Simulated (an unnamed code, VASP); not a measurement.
SnS: VASP beside the unnamed code

```
CELL_PARAMETERS angstrom
2.02745 -5.67263 0.00000
2.02745 5.67263 0.00000
0.00000 0.00000 4.06138
ATOMIC_POSITIONS crystal
Sn 0.87683 0.12317 0.25000
Sn 0.12317 0.87683 0.75000
S 0.64783 0.35217 0.25000
S 0.35217 0.64783 0.75000
```

Measurements of this composition are mostly on another form, of space group No. 62.

Alike in both runs: functional PBE; dispersion D3(BJ); k mesh 8 × 8 × 8; occupations gaussian, width 0.02 eV; no spin polarisation.

The unnamed code relaxed the structure, and its values are those at the end. VASP's run is a single point on that final structure, the one shown.

|  | VASP | unnamed code |
| --- | --- | --- |
| version | VASP 6.6.1 | unnamed code |
| potentials or method | VASP PAW PBE potentials, release 64 (Sn_d, S) | scalar-relativistic, plane waves, PAW |
| plane-wave cutoff (eV) | 520 | 420 |
| valence electrons in the cell | 40 | 40 |

VASP gave:

* gap on the k mesh at the Fermi level (eV): 0.32
* least direct gap on the mesh (eV): 1.03
* pressure (GPa): -0.1

Task: Which values does the unnamed code return?

Result: gap on the k mesh at the Fermi level (eV): 0.33; least direct gap on the mesh (eV): 1.04; pressure (GPa): 0.0.

The functional is the same, so the differences come from potentials, cutoffs and numerics.

Caveats: spin-orbit coupling is left out, which moves the levels of the heavy elements; the cell was measured hot, at 905 K. A k mesh can miss the band edges.

Run times:

|  | VASP | unnamed code |
| --- | --- | --- |
| wall time | not given | 110 s |
| run on | 1 core | 1 thread |
| processor | Intel Xeon Platinum 8259CL (Skylake/Cascade Lake) | Arm Neoverse V1 |
| launch command | `mpirun -np 1 vasp_std > vasp.out` | `dft run input.yaml --threads 1 --pin off --max-ram 2560MiB --backend cpu --events-out ev --progress --plain --runs-dir out` |

Each time is that of a single run on a host shared with other jobs, which can slow it. The unnamed code's time covers its whole relaxation, of 7 steps. The unnamed code was a development build.
